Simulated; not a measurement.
# BiF3 (Fm-3m)

Computed with an electronic-structure code, DFT PBE+D3(BJ), scalar-relativistic, plane waves, PAW.

Cutoff 420 eV; k points 8×8×8 on the computed 4-atom cell (Γ-centred); Gaussian smearing, width 0.02 eV; no spin polarisation.

The structure is relaxed at this level of theory with its symmetry kept.

It takes space group Fm-3m (No. 225, cubic). The conventional cell has a = 5.751 Å, b = 5.751 Å, c = 5.751 Å, α = 90.00°, β = 90.00°, γ = 90.00°. Bi (site symmetry m-3m) is surrounded by 8 F at 2.49 Å. F (site symmetry m-3m) has 8 F at 2.49 Å as nearest neighbours. F (site symmetry -43m) has 4 Bi at 2.49 Å and 4 F at 2.49 Å as nearest neighbours.

```json
{
 "Volume per atom": "11.89 Å³",
 "Kohn–Sham band gap": "4.06 eV, indirect from W to (0.000, 0.289, 0.289)",
 "Löwdin character of the top 1 eV of the valence band": "F 2p 96 %",
 "Löwdin character of the lowest 1 eV of the conduction band": "Bi 6p 73 %, F 2p 15 %, F 2s 8 %",
 "Electron masses at the edge by Cartesian direction of the standard setting (m_e; degenerate bands sorted by energy; no spin-orbit coupling)": "x: 0.36; y: 0.71; z: 0.71",
 "Hole masses at the edge by Cartesian direction of the standard setting (m_e; degenerate bands sorted by energy; no spin-orbit coupling)": "x: 1.5; y: 3.6; z: 1.5",
 "Bulk modulus": "133 GPa",
 "Its pressure derivative": "4.7",
 "Electronic dielectric constant xx, yy, zz of the standard setting (independent particles)": "4.9, 4.9, 4.9",
 "Bader charges (e)": "Bi (1 in the cell) 2.23, F (1 in the cell) -0.76, F (2 in the cell) -0.74"
}
```

Spin-orbit coupling is left out, which matters for the bands of heavy elements.

Run times: 12 of the runs behind this (inputs of 4 atoms) needed 1.4 to 26 s of wall time each (median 1.6 s), on one thread of Arm Neoverse V2. For example: PBE+D3(BJ) single point (8 runs), 1.4 to 23 s each; PBE+D3(BJ) cell relaxation, 11 s. Launch command: `dft run input.yaml --threads 1 --pin off --max-ram 2560MiB --backend cpu --events-out ev --progress --plain --runs-dir out`. Each time covers all that its run computed. The hosts were shared, so the times are rough. The program was a development build.
